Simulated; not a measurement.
BiTe: the effect of target pressure

BiTe:

```
Bi Te
1.0
     0.00000    3.23500    3.23500
     3.23500    0.00000    3.23500
     3.23500    3.23500    0.00000
Bi Te
1 1
Direct
  0.00000 0.00000 0.00000
  0.50000 0.50000 0.50000
```

Alike in all runs:

- Program: an electronic-structure code
- Task: relaxation of cell and atoms
- Functional: PBEsol
- Potentials or basis: all-electron LAPW, scalar-relativistic
- Basis error allowed: 0.001 eV/atom
- k mesh: 7 × 7 × 7
- Occupations: fermi-dirac, width 0.05 eV
- Spin: no spin polarisation

Each run relaxes the cell or the atoms first.

```csv
target pressure,relaxed volume (Å³/atom)
0 GPa,32.85
5 GPa,30.34
10 GPa,28.57
20 GPa,26.16
30 GPa,?
```

Question: What does the run with target pressure 30 GPa give?

Answer: Relaxed volume 24.52 Å³/atom.

Worked out: In Murnaghan's law V^(-B') rises as a straight line in P. The other rows fit best with B' = 4.1, V0 = 32.85 Å³/atom and B0 = 53 GPa, which gives 24.52 Å³/atom at 30 GPa, against the run's 24.52.

Caveats: the volume moved by over 15 % (some runs).

Cost: 5 timed runs behind this (PBEsol cell relaxation; inputs of 2 atoms) took 23 to 36 s of wall time each (median 28 s), on one thread of Arm Neoverse V1. The hosts were shared, so the times are rough. The program was a development build.
